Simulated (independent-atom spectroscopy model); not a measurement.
## Ion backscattering of Mn₄N

Material: Mn₄N, density 6.713 g/cm³ (from a cell in the Crystallography Open Database). Calculated for a thin film: kinematic factor at the mean atomic weight, Rutherford cross section in the laboratory frame with L'Ecuyer screening, area = atoms × cross section. Energy loss, isotope splitting and nuclear resonances are left out, resolution is ideal, and atoms about as light as the ion give no peak.

Conditions: 2 MeV ⁴He ions, scattering angle 165°.

```
energy (keV)  assignment  relative intensity  kinematic factor  cross section (b/sr)
         629           N                 1.7            0.3147                0.0557
        1501          Mn               100.0            0.7505                 0.827
```

Problem. How do the shares of the listed intensity compare with the atomic fractions?

Solution. Mn: 98.3 % of the intensity, 80.0 % of the atoms; N: 1.7 % of the intensity, 20.0 % of the atoms. The Rutherford cross section grows roughly as Z².
